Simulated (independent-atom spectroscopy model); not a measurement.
k-ratios are calculated against notional pure-element standards by Monte Carlo with 8000 tracks; absorption is included, secondary fluorescence is not, and H to Be give no line.

Task: At 10 keV and take-off angle 40° a compound of density 6.875 g/cm³ gives the k-ratios Bi Mα 0.516, S Kα 0.110, I Lα 0.334. It holds only these elements. What is its simplest formula?

Result: The composition follows by iterating the matrix correction: BiSI, with mass fractions Bi 56.8 %, S 8.7 %, I 34.5 %. The matrix corrections, mass fraction over k-ratio, are Bi 1.10, S 0.79, I 1.03; the escaping fractions of the generated X-rays are Bi 0.88, S 0.87, I 0.90.

Run: 0.29 s of CPU time on 1 thread of Intel(R) Xeon(R) Processor @ 2.60GHz (shared host), peak memory 0.87 GiB. The time includes the standards where they had not yet been cached.
